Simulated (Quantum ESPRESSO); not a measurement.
Runs of Quantum ESPRESSO 7.5 on TlBr. It takes space group Pm-3m (No. 221, cubic). Conventional cell: a = 3.980 Å, b = 3.980 Å, c = 3.980 Å, α = 90.00°, β = 90.00°, γ = 90.00°. Tl (site symmetry m-3m) is surrounded by 8 Br at 3.45 Å. Around Br (site symmetry m-3m) lie 8 Tl at 3.45 Å. 

```csv
task,level,potentials or basis,spin,cell,k mesh,iterations,mixing beta,k points per string,form of the LDA correlation,startingwfc,other keys,mesh quality,pressure (GPa)
energy-loss spectrum,PBEsol,PseudoDojo 0.4 FR PBEsol standard,"SOC, no magnetisation",as given,"2 × 2 × 2, shifted",400,0.5,-,-,-,-,coarse,(a)
Berry-phase polarisation,PBEsol,PseudoDojo 0.4 FR PBEsol standard,"SOC, no magnetisation","atoms moved at random, drawn with an rms of 0.02 Å",3 × 3 × 3,-,0.5,8 × 8 × 8,-,-,-,coarse,-1.5
phonons,LDA,PseudoDojo 0.4.1 SR LDA standard,off,relaxed,"4 × 4 × 4, shifted",-,0.1,-,PW92,atomic,startingwfc = atomic; mixing_beta = 0.1,not flagged,0.0
energy-loss spectrum,PBEsol,SG15 PBE 1.2,off,as given,"2 × 2 × 2, shifted",400,0.5,-,-,-,-,coarse,-1.9
```

Alike in all rows: cutoff (eV) 844; smearing fermi-dirac 0.05 eV.

Q: Estimate the missing entries.

A: (a) -2.1.

Caveats: some runs use coarse meshes; the Lanczos chain is short for so many electrons, so humps in the spectrum may be artefacts (some runs); the potentials were made for another functional, which shifts forces and pressure (some runs).

Cost: 4 timed runs behind this needed 33 s to 2.4 min of wall time each, on one thread of Arm Neoverse V2. Among them: LDA phonon run, 2.4 min. The hosts were shared with other jobs.
